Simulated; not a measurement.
A 4-atom cell of InAgO2 started from a crystallographic database, relaxed with r2SCAN, was run under altered settings. All numbers are computed, without spin polarisation but where a row says otherwise.

```
In Ag O
1.0
     1.64213    0.94808    6.31694
    -1.64213    0.94808    6.31694
     0.00000   -1.89617    6.31694
In Ag O
1 1 2
Direct
  0.50000 0.50000 0.50000
  0.00000 0.00000 0.00000
  0.10997 0.10997 0.10997
  0.89003 0.89003 0.89003
```

The base run's other keys:
```yaml
kpoints:
  mp_grid: { grid: [4, 4, 4] }
hamiltonian:
  xc: hse06
scf:
  occupations: { method: fixed }
  n_extra_bands: 5
```

It takes 17 iterations with 1173 plane waves at 420 eV and 13 k points, and leaves a mean stress of +0.36 GPa. The gap over this mesh is 1.639 eV.

Outcomes, with energy and stress as changes against the base:
```tsv
setting	outcome	ΔF (meV/atom)	Δ mean stress (GPa)	gap on the mesh (eV)	iterations
PBE hybrid, exx coeff 1.5, omega 0.1 1/Å	refused	–	–	–	–
PBE hybrid, exx coeff 0.1, unscreened	converged	–	+2.6	1.113	14
crystal.symmetry.detect: false	converged, warned	0.0	0.0	1.639	17
```
A dash marks a value that wasn't obtained or can't be compared. Stress is positive in compression.

- PBE hybrid, exx coeff 1.5, omega 0.1 1/Å. The input is refused before any iteration. Error: invalid value for `hamiltonian.xc.exx.coeff`: must be finite and in (0, 1]; got 1.5
- PBE hybrid, exx coeff 0.1, unscreened. That is 10 % exact exchange, at all ranges, against HSE06's 25 % screened at 0.208 1/Å. The mean stress moves by +2.6 GPa and the gap on the mesh by -0.525 eV (to 1.113). Totals of different functionals aren't comparable.
- crystal.symmetry.detect: false. It converges in 17 iterations, as the base does, on 64 k points in place of 13. The result is the base's, as it should be for a key that only affects how the solution is found. Warned: hybrid solves reversed points apart.

Within 1 meV an atom, 0.1 GPa and 0.005 eV of the base stay: crystal.symmetry.detect: false.

Spin-orbit coupling is left out, which matters wherever the heavy atoms make up the band edges.

The program warns that its thresholds are loose for a hybrid's stress.

The meshes of the hybrids are coarse, so their gaps aren't converged to the digits shown.
